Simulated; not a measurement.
## TiSe₂O₆ — Ti-49 nuclear quadrupole resonance

Cell: a structure deposited in the COD, ions relaxed with PBE at fixed cell.

Space group P2_1/c (No. 14); a = 4.7410, b = 8.2554, c = 6.7547 Å, β = 110.57°.

| site | Wyckoff | site symmetry | x | y | z |
| --- | --- | --- | --- | --- | --- |
| Ti | 2b | -1 | 0.5000 | 0.0000 | 0.0000 |
| Se | 4e | 1 | 0.1305 | 0.1372 | 0.3282 |
| O7 | 4e | 1 | 0.5961 | 0.5451 | 0.2420 |
| O11 | 4e | 1 | 0.1677 | 0.6562 | 0.4066 |
| O15 | 4e | 1 | 0.2376 | 0.3374 | 0.3332 |

One atom of each set is listed.

Method: Kohn–Sham DFT, PBE, plane waves and PAW, scalar-relativistic, 420 eV cutoff, Γ-centred 5×3×4 k-points, Fermi–Dirac smearing 0.02 eV.

Ti-49: I = 7/2, Q = 247.0 mb (year-2017 value). Static lattice, zero field.

Q: The simulated lines lie at 2.04, 2.10, 3.23, 4.14 MHz. What are |C_Q|, η and |V_zz| at Ti?

A: For I = 7/2 and η = 0 the lines are |C_Q|/14 times 1, 2 and 3; η shifts the lowest up most. At large η the states mix, and weaker lines appear at sums of the main ones; lines under 5 % of the strongest are left out. Here |C_Q| = 15.7 MHz, η = 0.61 and |V_zz| = 2.62 × 10²¹ V/m². The calculation gives V_zz positive; the lines don't show the sign. The site has 6 O at 1.91–1.99 Å.

At this cell the principal stresses reach 5 GPa in size with PBE, which can matter for small gradients.

A run of the calculation behind this (18 atoms in its input) took 2.6 min on one thread of Arm Neoverse V2, with a peak memory of 0.79 GiB. Command: `dft run input.yaml --threads 1 --pin off --max-ram 3072MiB --backend cpu --events-out ev --progress --plain --runs-dir out`. The host was shared, and the program was a development build.
